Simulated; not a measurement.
System: PbSO3, a cell derived from the structure in space group 11 by a strain and random displacements, 10 atoms in the cell.

```
CELL_PARAMETERS angstrom
4.33824 0.05697 -0.04510
0.06744 5.21640 0.01642
-1.78648 -0.00372 6.08929
ATOMIC_POSITIONS crystal
Pb 0.11642 0.09445 0.35108
Pb 0.82976 0.60080 0.78471
S 0.55740 0.59916 0.22962
S 0.38887 0.07559 0.88446
O 0.20063 0.60409 0.20357
O 0.73419 0.09283 0.91543
O 0.65825 0.37806 0.38821
O 0.26001 0.87211 0.74046
O 0.25811 0.32917 0.73589
O 0.67917 0.81595 0.38468
```

Method: r²SCAN, plane waves, PAW datasets (generated soft set 1) in a development build.

Cutoff 500 eV; k-mesh 3×2×2 Γ-centred; Fermi–Dirac smearing of 0.15 eV; no spin polarisation; no spin–orbit coupling.

The self-consistency threshold on the density residual (dr2_threshold) took the values 1e-3, 1e-4, 1e-5, 1e-6, 1e-8, 1e-10 eV.

**Question.** How loose may it be if the forces are to lie within 1 meV/Å (rms) of the tightest run?

**Answer.** 1e-4 eV.

| threshold (eV) | SCF iterations | E − E(tightest) (meV/atom) | rms force change (meV/Å) |
| --- | --- | --- | --- |
| 1e-3 | 7 | 0.001 | 1.22 |
| 1e-4 | 8 | 0.000 | 0.56 |
| 1e-5 | 8 | 0.000 | 0.54 |
| 1e-6 | 9 | 0.000 | 0.12 |
| 1e-8 | 11 | 0.000 | 0.03 |
| 1e-10 | 13 | 0.000 | 0.00 |

The k-mesh is coarse, so these values belong to this mesh and can lie far from the converged ones. Spin–orbit coupling is left out, which matters for 6p elements such as Tl, Pb and Bi.
